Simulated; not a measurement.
Input and command of a plane-wave DFT calculation:

```yaml
crystal:
  lattice:
    - [3.8394358033, 0.0, 0.0]
    - [0.0, 3.8394358033, 0.0]
    - [0.0, 0.0, 3.8394358033]
  atoms:
    - { symbol: Fe, position: [0.0, 0.5, 0.5] }
    - { symbol: Fe, position: [0.5, 0.5, 0.0] }
    - { symbol: Fe, position: [0.5, 0.0, 0.5] }
    - { symbol: Rh, position: [0.0, 0.0, 0.0] }
    - { symbol: "N", position: [0.5, 0.5, 0.5] }
basis:
  ecutwfc: 420
kpoints:
  mp_grid: { grid: [10, 10, 10] }
hamiltonian:
  xc: pbe
scf:
  occupations: { method: gaussian, width: 0.1 }
  lower_state_search: "off"
output:
  forces: true
  stress: true
  eigenvalues: true
magnetization:
  spin_polarized: true
  initial_magnetization: 12.5
  spin_locking: { lock_magnetization: hard }
```

```bash
dft run input.yaml --threads 1 --pin off --max-ram 2560MiB --backend cpu --events-out ev --progress --plain --runs-dir out
```

Processor: AMD EPYC 7B13 (Zen 3), 1 thread, on a host shared with other jobs.

Task: How long does it run, and how much memory does it take?

Result: About 15 s on 1 thread of AMD EPYC 7B13 (Zen 3), on a shared host, peak memory 0.56 GiB. It solves 50 bands at 56 k points (the mesh reduced by symmetry) with about 1141 plane waves, in 13 SCF iterations.
